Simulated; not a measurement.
# Rh: properties at the relaxed cell

This session takes Rh and sets out to see whether it has a gap, which orbitals make up the states near it and how charge is shared, compare with the cell as listed and measure the bulk modulus from energies at several volumes.

The COD entry's cell or inner coordinates are ideal or old and differ from later refinements, so a difference from it is no clean test against experiment.

Program: an electronic-structure code. Level of theory: DFT PBEsol, scalar-relativistic, plane waves, PAW. These are calculated values, not measurements.

1 further run of the same task is left out (set aside as unsound or not needed).

**Experimental background.**

“Thermal equation of state of rhodium characterized by XRD in a resistively heated diamond anvil cell”, 2024, pmc:11535440 quotes, for a bulk crystal of Rh: bulk modulus 264 ± 1 GPa.

The results are compared with them further down.

## (1) The starting structure

The structure is cubic, space group Fm-3m (No. 225). Conventional cell: a = 3.780 Å, b = 3.780 Å, c = 3.780 Å, α = 90.00°, β = 90.00°, γ = 90.00°. Rh (site symmetry m-3m) is surrounded by 12 Rh at 2.67 Å.

As a file:

```
CELL_PARAMETERS angstrom
0.00000 1.88999 1.88999
1.88999 0.00000 1.88999
1.88999 1.88999 0.00000
ATOMIC_POSITIONS crystal
Rh 0.00000 0.00000 0.00000
```

It is the result of an earlier relaxation at this level (volume 13.50 Å³/atom; gap on the mesh: none (metal)).

## (2) Static run: bands, density of states and charges

Contents of input.yaml:

```yaml
crystal:
  lattice:
    - [0.0, 1.8899900482, 1.8899900482]
    - [1.8899900482, 0.0, 1.8899900482]
    - [1.8899900482, 1.8899900482, 0.0]
  atoms:
    - { symbol: Rh, position: [0.0, 0.0, 0.0] }
basis:
  ecutwfc: 420
kpoints:
  mp_grid: { grid: [18, 18, 18] }
  band_path:
    path:
      - [[0.0, 0.0, 0.0], [0.5, 0.0, 0.5], [0.625, 0.25, 0.625]]
      - [[0.375, 0.375, 0.75], [0.0, 0.0, 0.0], [0.5, 0.5, 0.5], [0.5, 0.25, 0.75], [0.5, 0.0, 0.5]]
    npoints: 14
hamiltonian:
  xc: pbesol
scf:
  occupations: { method: gaussian, width: 0.1 }
  n_extra_bands: 6
output:
  forces: true
  stress: true
  eigenvalues: true
  populations: true
  dos: { projected: true, de: 0.02, nscf_kmesh: { grid: [27, 27, 27] } }
  bader: true
  write_density: true
  write_potential: true
  elf: true
  volumetric_format: npy
```

Started as:

```bash
$ dft run input.yaml --threads 1 --pin off --max-ram 2560MiB --backend cpu --events-out ev --progress --plain --runs-dir out
```

The log of the run, shortened:

```text
Warning: RAYON_NUM_THREADS=1 ignored (pool sized by the plan → 1); use --threads N
scf.n_extra_bands = 6 over 9 filled bands (N_el = 17.0): the run solves 15 bands
[...]
Pseudopotentials: kind: paw
Pseudopotential: Rh, paw, valence charge 17, recommended cutoff 420 eV (normal), Rh.paw
Functional definition: PBEsol
[...]
Crystal: 1 atoms, lattice volume = 13.502 Å³
Basis set: ecut = 420 eV, 259 PW (Γ), exchange–correlation on 36×36×36 points (8 copies of the dense FFT grid, shifted against one another)
Bands: 15, of which v1, the nominal top of the filled ones, is band 9 counted from 1 (8 counted from 0)
Symmetry: 48 space group operations
Space group: Fm-3m (ITA 225), of the structure as read, at distance tolerance 2.4e-5 Å
k-points: 195 of 5832
[...]
SCF iter   1: F=—  HF=-6338.752550 eV  |F-HF|=—  |Δ(HF+E_count)|=         —  Δρ=9.77e-3  dr2=1.04e-2  ethr=1.77e-3  ⟨swp⟩=5.1  Hψ=15621  notcnv=0  defer=24
[...]
SCF iter   6: F=-6338.749167 eV  HF=-6338.749167 eV  |F-HF|=2.96e-10  |Δ(HF+E_count)|=   1.12e-9  Δρ=4.42e-6  dr2=6.91e-10  ethr=9.69e-11  ⟨swp⟩=8.9  Hψ=15802  notcnv=0
[...]
NSCF: frozen V_eff on 86 k-points
NSCF: frozen V_eff on 560 k-points
SCF converged after 6 iterations
Free energy (F): -6338.749167 eV
[...]
E sigma→0 (E₀):  -6338.745871 eV
Entropy (-TS):   -0.006592 eV (-6.592 meV/atom)
Fermi energy:    22.775375 eV
[...]
--- Forces (eV/Å), atoms counted from 1 ---
  atom   1  Rh    -0.00000000     0.00000000     0.00000000
[...]
--- Stress (GPa, compression-positive) ---
       -0.000612      -0.000000       0.000000
        0.000000      -0.000612       0.000000
        0.000000      -0.000000      -0.000612
  P = ⅓ Tr σ = -0.0006 GPa (-0.006 kbar)
--- Band table (eV; the first three rows and the last of 195) ---
  k-point 0: bands = ["-56.1100", "-23.5727", "-23.5727", "-23.5727", "14.5782", "19.5773", "19.5773", "19.5773", "21.7500", "21.7500", "38.4790", "43.9014", "43.9014", "43.9014", "49.9035"]
[...]
--- Löwdin populations: 1 site ---
  site symbol       q [e]
     0     Rh     16.8919
  spilling = 0.006358 (of n_electrons = 17.000000)
--- Bader charges: 1 site ---
  site symbol  charge [e]  shift [e]
     0     Rh      0.0000     0.0000
  estimated error of the sums over rays = 6.3e-7 e
```

It took 18 s on 1 thread of AMD EPYC 7R43 (Zen 3), shared host; peak memory 0.39 GiB.

Per atom:

```
atom  Löwdin electrons  Bader charge (e)  Bader volume (Å³)
 Rh1             16.89             +0.00               13.5
```

From bands.tsv, the levels nearest the Fermi level at the path's corners, in eV from the Fermi level:

```tsv
point	band 5	band 6	band 7	band 8	band 9	band 10
Γ	-8.20	-3.20	-3.20	-3.20	-1.02	-1.02
X	-6.54	-6.16	0.57	1.01	1.01	3.19
U	-5.71	-4.94	-2.16	-0.72	0.38	7.93
K	-5.71	-4.94	-2.16	-0.72	0.38	7.93
Γ	-8.20	-3.20	-3.20	-3.20	-1.02	-1.02
L	-6.33	-3.27	-3.27	0.59	0.59	0.62
W	-5.20	-3.95	-3.95	-1.26	1.02	9.68
X	-6.54	-6.16	0.57	1.01	1.01	3.19
```

Counts of states by energy window (eV from the Fermi level), total and by projection:

```csv
from,to,total,Rh 5s,Rh 4d
-8,-7,0.06,0.05,0.00
-7,-6,0.36,0.14,0.22
-6,-5,1.68,0.23,1.43
-5,-4,1.24,0.05,1.16
-4,-3,1.43,0.08,1.33
-3,-2,1.69,0.09,1.57
-2,-1,1.36,0.06,1.28
-1,0,1.19,0.04,1.13
0,1,1.48,0.05,1.42
1,2,0.24,0.08,0.14
2,3,0.23,0.10,0.09
3,4,0.24,0.11,0.06
4,5,0.23,0.10,0.04
5,6,0.21,0.08,0.02
```

A further 8 or so states lie below the table's range.

The maps below are laid out on this run's own conventional cell (a, b, c = 3.780, 3.780, 3.780 Å).

Density in a lattice plane of the grid's cell (edges 3.78 and 3.78 Å, at 0.000 of the third edge), which holds Rh.

Ten even steps from '0' (0.17 e/Å³) to '9' (15.13 e/Å³):
```
886421000000000000012468
654310000000000000001345
332100000000000000000123
111000000000000000000011
000000000000000000000000
000000000011111000000000
000000000123332100000000
000000001345654310000000
000000012468886421000000
000000013579997531000000
000000012468886421000000
000000001345654310000000
000000000123332100000000
000000000011111000000000
000000000000000000000000
111000000000000000000011
332100000000000000000123
654310000000000000001345
886421000000000000012468
997531000000000000013579
```
Columns run along the first of these edges and rows up along the second, over one cell in 24 and 20 even steps from the bottom left corner. Atoms in the plane (fractional): Rh at (0.00, 0.00), Rh at (0.50, 0.50).

ELF in the same plane.

Ten even steps from '0' (0.18) to '9' (0.77):
```
999874200000000000247899
999753100000000000135799
887531000000000000013578
654211111000000011111245
221101110112221101110112
000011111245654211111000
000000013578887531000000
000000135799999753100000
000000247899999874200000
000000257999999975200000
000000247899999874200000
000000135799999753100000
000000013578887531000000
000011111245654211111000
221101110112221101110112
654211111000000011111245
887531000000000000013578
999753100000000000135799
999874200000000000247899
999975200000000000257999
```
Columns run along the first of these edges and rows up along the second, over one cell in 24 and 20 even steps from the bottom left corner. Atoms in the plane (fractional): Rh at (0.00, 0.00), Rh at (0.50, 0.50).

Both are smooth fields of the valence electrons: close to the nuclei they are not physical.

## (3) Back to the database's cell

Contents of input.yaml:

```yaml
crystal:
  lattice:
    - [0.0, 1.89785, 1.89785]
    - [1.89785, 0.0, 1.89785]
    - [1.89785, 1.89785, 0.0]
  atoms:
    - { symbol: Rh, position: [0.0, 0.0, 0.0] }
basis:
  ecutwfc: 420
kpoints:
  mp_grid: { grid: [18, 18, 18] }
hamiltonian:
  xc: pbesol
scf:
  occupations: { method: gaussian, width: 0.1 }
output:
  forces: true
  stress: true
  eigenvalues: true
  populations: true
```

Started as:

```bash
$ dft run input.yaml --threads 1 --pin off --max-ram 2560MiB --backend cpu --events-out ev --progress --plain --runs-dir out
```

The log of the run, shortened:

```text
[...]
SCF converged after 6 iterations
Free energy (F): -6338.747256 eV
[...]
E sigma→0 (E₀):  -6338.743890 eV
Entropy (-TS):   -0.006734 eV (-6.734 meV/atom)
Fermi energy:    22.412197 eV
[...]
--- Forces (eV/Å), atoms counted from 1 ---
  atom   1  Rh     0.00000000     0.00000000     0.00000000
[...]
--- Stress (GPa, compression-positive) ---
       -3.566275      -0.000000      -0.000000
       -0.000000      -3.566275      -0.000000
        0.000000       0.000000      -3.566275
  P = ⅓ Tr σ = -3.5663 GPa (-35.663 kbar)
--- Band table (eV; the first three rows and the last of 195) ---
  k-point 0: bands = ["-56.4342", "-23.9135", "-23.9135", "-23.9135", "14.3081", "19.2756", "19.2756", "19.2756", "21.4062", "21.4062", "38.1314", "43.4844", "43.4844"]
[...]
--- Löwdin populations: 1 site ---
  site symbol       q [e]
     0     Rh     16.8921
  spilling = 0.006345 (of n_electrons = 17.000000)
```

Wall time 7.1 s (1 thread of AMD EPYC 7R43 (Zen 3), shared host); peak memory 0.36 GiB.

Site by site:

```
atom  Löwdin electrons
 Rh1             16.89
```

## (4) Point at V/V0 = 0.97

Changes to input.yaml since step 3:

```diff
@@ -2,5 +2,5 @@
   lattice:
-    - [0.0, 1.89785, 1.89785]
-    - [1.89785, 0.0, 1.89785]
-    - [1.89785, 1.89785, 0.0]
+    - [0.0, 1.8708979343, 1.8708979343]
+    - [1.8708979343, 0.0, 1.8708979343]
+    - [1.8708979343, 1.8708979343, 0.0]
   atoms:
@@ -19,2 +19 @@
   eigenvalues: true
-  populations: true
```

Started as:

```bash
$ dft run input.yaml --threads 1 --pin off --max-ram 2560MiB --backend cpu --events-out ev --progress --plain --runs-dir out
```

The log of the run, shortened:

```text
Warning: RAYON_NUM_THREADS=1 ignored (pool sized by the plan → 1); use --threads N
[...]
Pseudopotentials: kind: paw
Pseudopotential: Rh, paw, valence charge 17, recommended cutoff 420 eV (normal), Rh.paw
Functional definition: PBEsol
[...]
Crystal: 1 atoms, lattice volume = 13.097 Å³
Basis set: ecut = 420 eV, 259 PW (Γ), exchange–correlation on 36×36×36 points (8 copies of the dense FFT grid, shifted against one another)
Bands: 13, of which v1, the nominal top of the filled ones, is band 9 counted from 1 (8 counted from 0)
Symmetry: 48 space group operations
Space group: Fm-3m (ITA 225), of the structure as read, at distance tolerance 2.4e-5 Å
k-points: 195 of 5832
[...]
SCF iter   1: F=—  HF=-6338.740349 eV  |F-HF|=—  |Δ(HF+E_count)|=         —  Δρ=9.87e-3  dr2=9.97e-3  ethr=1.77e-3  ⟨swp⟩=4.9  Hψ=14051  notcnv=0
[...]
SCF iter   6: F=-6338.737239 eV  HF=-6338.737239 eV  |F-HF|=1.43e-10  |Δ(HF+E_count)|=   1.89e-9  Δρ=4.55e-6  dr2=4.66e-10  ethr=5.31e-11  ⟨swp⟩=2.6  Hψ=8736  notcnv=0
[...]
SCF converged after 6 iterations
Free energy (F): -6338.737239 eV
[...]
E sigma→0 (E₀):  -6338.734109 eV
Entropy (-TS):   -0.006259 eV (-6.259 meV/atom)
Fermi energy:    23.683115 eV
[...]
--- Forces (eV/Å), atoms counted from 1 ---
  atom   1  Rh    -0.00000000     0.00000000     0.00000000
[...]
--- Stress (GPa, compression-positive) ---
        9.733293      -0.000000      -0.000000
       -0.000000       9.733293      -0.000000
        0.000000       0.000000       9.733293
  P = ⅓ Tr σ = 9.7333 GPa (97.333 kbar)
--- Band table (eV; the first three rows and the last of 195) ---
  k-point 0: bands = ["-55.3010", "-22.7199", "-22.7199", "-22.7199", "15.2567", "20.3300", "20.3300", "20.3300", "22.6090", "22.6090", "39.3415", "44.9260", "44.9260"]
[...]
```

Wall time 5.7 s (1 thread of AMD EPYC 7R43 (Zen 3), shared host); peak memory 0.34 GiB.

## (5) The cell scaled to 1.03 of its volume

Changes to input.yaml since step 4:

```diff
@@ -2,5 +2,5 @@
   lattice:
-    - [0.0, 1.8708979343, 1.8708979343]
-    - [1.8708979343, 0.0, 1.8708979343]
-    - [1.8708979343, 1.8708979343, 0.0]
+    - [0.0, 1.908704038, 1.908704038]
+    - [1.908704038, 0.0, 1.908704038]
+    - [1.908704038, 1.908704038, 0.0]
   atoms:
```

Started as:

```bash
$ dft run input.yaml --threads 1 --pin off --max-ram 2560MiB --backend cpu --events-out ev --progress --plain --runs-dir out
```

The log of the run, shortened:

```text
[...]
SCF converged after 6 iterations
Free energy (F): -6338.738606 eV
[...]
E sigma→0 (E₀):  -6338.735139 eV
Entropy (-TS):   -0.006935 eV (-6.935 meV/atom)
Fermi energy:    21.920516 eV
[...]
--- Forces (eV/Å), atoms counted from 1 ---
  atom   1  Rh    -0.00000000    -0.00000000     0.00000000
[...]
--- Stress (GPa, compression-positive) ---
       -8.102935       0.000000      -0.000000
       -0.000000      -8.102935       0.000000
        0.000000      -0.000000      -8.102935
  P = ⅓ Tr σ = -8.1029 GPa (-81.029 kbar)
--- Band table (eV; the first three rows and the last of 195) ---
  k-point 0: bands = ["-56.8735", "-24.3746", "-24.3746", "-24.3746", "13.9437", "18.8666", "18.8666", "18.8666", "20.9405", "20.9405", "37.6584", "42.9212", "42.9212"]
[...]
```

Wall time 3.9 s (1 thread of AMD EPYC 7R43 (Zen 3), shared host); peak memory 0.36 GiB.

## (6) Volume × 0.94

Contents of input.yaml:

```yaml
crystal:
  lattice:
    - [0.0, 1.8514079968, 1.8514079968]
    - [1.8514079968, 0.0, 1.8514079968]
    - [1.8514079968, 1.8514079968, 0.0]
  atoms:
    - { symbol: Rh, position: [0.0, 0.0, 0.0] }
basis:
  ecutwfc: 420
kpoints:
  mp_grid: { grid: [18, 18, 18] }
hamiltonian:
  xc: pbesol
scf:
  occupations: { method: gaussian, width: 0.1 }
output:
  forces: true
  stress: true
  eigenvalues: true
  write_density: true
  write_potential: true
  elf: true
  volumetric_format: npy
```

Started as:

```bash
$ dft run input.yaml --threads 1 --pin off --max-ram 2560MiB --backend cpu --events-out ev --progress --plain --runs-dir out
```

The log of the run, shortened:

```text
[...]
SCF converged after 6 iterations
Free energy (F): -6338.698320 eV
[...]
E sigma→0 (E₀):  -6338.695352 eV
Entropy (-TS):   -0.005936 eV (-5.936 meV/atom)
Fermi energy:    24.648547 eV
[...]
--- Forces (eV/Å), atoms counted from 1 ---
  atom   1  Rh     0.00000000     0.00000000     0.00000000
[...]
--- Stress (GPa, compression-positive) ---
       21.411798       0.000000       0.000000
        0.000000      21.411798       0.000000
        0.000000      -0.000000      21.411798
  P = ⅓ Tr σ = 21.4118 GPa (214.118 kbar)
--- Band table (eV; the first three rows and the last of 195) ---
  k-point 0: bands = ["-54.4427", "-21.8116", "-21.8116", "-21.8116", "15.9841", "21.1282", "21.1282", "21.1282", "23.5220", "23.5220", "40.2493", "46.0032", "46.0032"]
[...]
```

Wall time 6.2 s (1 thread of AMD EPYC 7R43 (Zen 3), shared host); peak memory 0.35 GiB.

Axes a, b and c in the maps are those of this run's conventional cell (a, b, c = 3.703, 3.703, 3.703 Å).

Density in a lattice plane of the grid's cell (edges 3.70 and 3.70 Å, at 0.000 of the third edge), which holds Rh.

Values in e/Å³, 12 rows by 12 columns:
```
11.35  8.26  3.48  0.77  0.34  0.23  0.21  0.24  0.34  0.77  3.48  8.26
 4.95  3.48  1.43  0.53  0.36  0.34  0.35  0.34  0.36  0.52  1.43  3.48
 0.98  0.77  0.53  0.42  0.53  0.77  0.98  0.77  0.52  0.42  0.52  0.77
 0.35  0.34  0.36  0.53  1.43  3.48  4.95  3.48  1.43  0.52  0.36  0.34
 0.21  0.23  0.34  0.77  3.48  8.26 11.35  8.26  3.48  0.77  0.34  0.24
 0.19  0.21  0.35  0.98  4.95 11.35 15.14 11.35  4.95  0.98  0.35  0.21
 0.21  0.24  0.34  0.77  3.48  8.26 11.35  8.26  3.48  0.77  0.34  0.23
 0.35  0.34  0.36  0.52  1.43  3.48  4.95  3.48  1.43  0.53  0.36  0.34
 0.98  0.77  0.52  0.42  0.52  0.77  0.98  0.77  0.53  0.42  0.53  0.77
 4.95  3.48  1.43  0.52  0.36  0.34  0.35  0.34  0.36  0.53  1.43  3.48
11.35  8.26  3.48  0.77  0.34  0.24  0.21  0.23  0.34  0.77  3.48  8.26
15.14 11.35  4.95  0.98  0.35  0.21  0.19  0.21  0.35  0.98  4.95 11.35
```
Columns run along the first of these edges and rows up along the second, over one cell in 12 and 12 even steps from the bottom left corner. Atoms in the plane (fractional): Rh at (0.00, 0.00), Rh at (0.50, 0.50).

ELF in the same plane.

Ten even steps from '0' (0.19) to '9' (0.77):
```
999975200000000000257999
999763100000000000136799
887531000000000000013578
654311111000000011111345
221101110112221101110112
000011111345654311111000
000000013578887531000000
000000136799999763100000
000000257999999975200000
000000258999999985200000
000000257999999975200000
000000136799999763100000
000000013578887531000000
000011111345654311111000
221101110112221101110112
654311111000000011111345
887531000000000000013578
999763100000000000136799
999975200000000000257999
999985200000000000258999
```
Columns run along the first of these edges and rows up along the second, over one cell in 24 and 20 even steps from the bottom left corner. Atoms in the plane (fractional): Rh at (0.00, 0.00), Rh at (0.50, 0.50).

Both are smooth fields of the valence electrons: close to the nuclei they are not physical.

## (7) Volume × 1.06

Changes to input.yaml since step 6:

```diff
@@ -2,5 +2,5 @@
   lattice:
-    - [0.0, 1.8514079968, 1.8514079968]
-    - [1.8514079968, 0.0, 1.8514079968]
-    - [1.8514079968, 1.8514079968, 0.0]
+    - [0.0, 1.9270580874, 1.9270580874]
+    - [1.9270580874, 0.0, 1.9270580874]
+    - [1.9270580874, 1.9270580874, 0.0]
   atoms:
```

Started as:

```bash
$ dft run input.yaml --threads 1 --pin off --max-ram 2560MiB --backend cpu --events-out ev --progress --plain --runs-dir out
```

The log of the run, shortened:

```text
Warning: RAYON_NUM_THREADS=1 ignored (pool sized by the plan → 1); use --threads N
[...]
Pseudopotentials: kind: paw
Pseudopotential: Rh, paw, valence charge 17, recommended cutoff 420 eV (normal), Rh.paw
Functional definition: PBEsol
[...]
Crystal: 1 atoms, lattice volume = 14.312 Å³
Basis set: ecut = 420 eV, 283 PW (Γ), exchange–correlation on 40×40×40 points (8 copies of the dense FFT grid, shifted against one another)
Bands: 13, of which v1, the nominal top of the filled ones, is band 9 counted from 1 (8 counted from 0)
Symmetry: 48 space group operations
Space group: Fm-3m (ITA 225), of the structure as read, at distance tolerance 2.4e-5 Å
k-points: 195 of 5832
[...]
SCF iter   1: F=—  HF=-6338.713325 eV  |F-HF|=—  |Δ(HF+E_count)|=         —  Δρ=1.01e-2  dr2=1.26e-2  ethr=1.77e-3  ⟨swp⟩=4.9  Hψ=13943  notcnv=0
[...]
SCF iter   6: F=-6338.709338 eV  HF=-6338.709338 eV  |F-HF|=2.36e-10  |Δ(HF+E_count)|=   3.24e-9  Δρ=4.83e-6  dr2=6.72e-10  ethr=1.19e-10  ⟨swp⟩=5.7  Hψ=13016  notcnv=0
[...]
SCF converged after 6 iterations
Free energy (F): -6338.709338 eV
[...]
E sigma→0 (E₀):  -6338.705695 eV
Entropy (-TS):   -0.007286 eV (-7.286 meV/atom)
Fermi energy:    21.114294 eV
[...]
--- Forces (eV/Å), atoms counted from 1 ---
  atom   1  Rh    -0.00000000    -0.00000000    -0.00000000
[...]
--- Stress (GPa, compression-positive) ---
      -14.832323      -0.000000       0.000000
       -0.000000     -14.832323      -0.000000
       -0.000000       0.000000     -14.832323
  P = ⅓ Tr σ = -14.8323 GPa (-148.323 kbar)
--- Band table (eV; the first three rows and the last of 195) ---
  k-point 0: bands = ["-57.5948", "-25.1299", "-25.1299", "-25.1299", "13.3493", "18.1944", "18.1944", "18.1944", "20.1765", "20.1765", "36.8765", "41.9892", "41.9892"]
[...]
```

It took 5.6 s on 1 thread of AMD EPYC 7R43 (Zen 3), shared host; peak memory 0.36 GiB.

Axes a, b and c in the maps are those of this run's conventional cell (a, b, c = 3.854, 3.854, 3.854 Å).

Density in a lattice plane of the grid's cell (edges 3.85 and 3.85 Å, at 0.000 of the third edge), which holds Rh.

Ten even steps from ' ' (0.15 e/Å³) to '@' (15.13 e/Å³):
```
%%%%**==::..                          ..::==**%%
**++==--..                              ..--==++
----::..                                  ..::--
....                                          ..
                                                
                      ......                    
                  ..::------::..                
                ..--==++**++==--..              
              ..::==**%%%%%%**==::..            
              ..::++##@@@@@@##++::..            
              ..::==**%%%%%%**==::..            
                ..--==++**++==--..              
                  ..::------::..                
                      ......                    
                                                
....                                          ..
----::..                                  ..::--
**++==--..                              ..--==++
%%%%**==::..                          ..::==**%%
@@@@##++::..                          ..::++##@@
```
Columns run along the first of these edges and rows up along the second, over one cell in 24 and 20 even steps from the bottom left corner. Atoms in the plane (fractional): Rh at (0.00, 0.00), Rh at (0.50, 0.50).

ELF in the same plane.

Ten even steps from '0' (0.18) to '9' (0.78):
```
999874100000000000147899
998753100000000000135789
887531001000000010013578
554211111000000011111245
221101110112221101110112
000011111245554211111000
000010013578887531001000
000000135789998753100000
000000147899999874100000
000000257999999975200000
000000147899999874100000
000000135789998753100000
000010013578887531001000
000011111245554211111000
221101110112221101110112
554211111000000011111245
887531001000000010013578
998753100000000000135789
999874100000000000147899
999975200000000000257999
```
Columns run along the first of these edges and rows up along the second, over one cell in 24 and 20 even steps from the bottom left corner. Atoms in the plane (fractional): Rh at (0.00, 0.00), Rh at (0.50, 0.50).

Both are smooth fields of the valence electrons: close to the nuclei they are not physical.

[end of part 1 of 2]
